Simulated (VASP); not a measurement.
Crystal: IrO2.

```
Ir O
1.0
     4.90337    0.00000    0.00000
     0.00000    4.90337    0.00000
     0.00000    0.00000    4.90337
Ir O
4 8
Cartesian
  0.0000 0.0000 0.0000
  0.0000 2.4517 2.4517
  2.4517 0.0000 2.4517
  2.4517 2.4517 0.0000
  1.7155 1.7155 1.7155
  3.1879 4.1672 0.7362
  0.7362 3.1879 4.1672
  4.1672 0.7362 3.1879
  3.1879 3.1879 3.1879
  1.7155 0.7362 4.1672
  4.1672 1.7155 0.7362
  0.7362 4.1672 1.7155
```

Measurements of this composition are mostly on another form, of space group No. 136.

```yaml
Program: VASP 6.6.1
Task: single point
Functional: PBE
Potentials_or_basis: VASP PAW PBE potentials, release 64 (Ir, O)
Cutoff: 520 eV
k_mesh: 6 × 6 × 6
Occupations: fermi-dirac, width 0.05 eV
Spin: no spin polarisation
```

On this cell: pressure 5.3 GPa; largest force 0.006 eV/Å; band gap on the k mesh none (metal or under the smearing width).

The same run follows on a disturbed copy (atoms moved at random, drawn with an rms of 0.05 Å):

```xyz
12
Lattice="4.9034 0.0000 0.0000 0.0000 4.9034 0.0000 0.0000 0.0000 4.9034" Properties=species:S:1:pos:R:3 pbc="T T T"
Ir   -0.0966    0.0302    0.0226
Ir    0.0561    2.4894    2.4495
Ir    2.4335   -0.0344    2.3981
Ir    2.4703    2.4491   -0.0213
O     1.7076    1.7503    1.7169
O     3.2260    4.1716    0.7416
O     0.7208    3.1782    4.1326
O     4.1649    0.7447    3.2287
O     3.2011    3.1783    3.2040
O     1.7367    0.6736    4.1763
O     4.2505    1.7496    0.7085
O     0.7556    4.2095    1.7510
```

What changes?

The energy (extrapolated to zero smearing) moves by +51.6 meV/atom; pressure 7.6 GPa; largest force 4.575 eV/Å; band gap on the k mesh none (metal or under the smearing width).

Forces on the atoms (eV/Å):
```
Ir   4.404 -0.747 -0.988
Ir  -1.562 -1.050  0.222
Ir   1.357  1.619  2.386
Ir  -0.568 -0.358  0.384
O    1.108 -0.607 -0.509
O   -1.551 -0.766  0.164
O    0.309  0.611  1.175
O   -0.585  0.244 -1.288
O    0.289  0.253 -0.873
O   -0.553  0.518  0.044
O   -1.295  0.718  0.411
O   -1.353 -0.437 -1.127
```

Stress tensor (GPa, compression positive):
```
 8.72  1.29 -0.66
 1.29  5.56  0.53
-0.66  0.53  8.47
```

Timing: of two timed runs behind this (PBE single point; inputs of 12 atoms), the shorter needed 83 s of wall time and the longer 7.8 min, on one MPI rank of Intel Xeon 6975P-C (Granite Rapids). Launch command: `mpirun -np 1 vasp_std > vasp.out`. The hosts were shared with other jobs, which can slow a run.
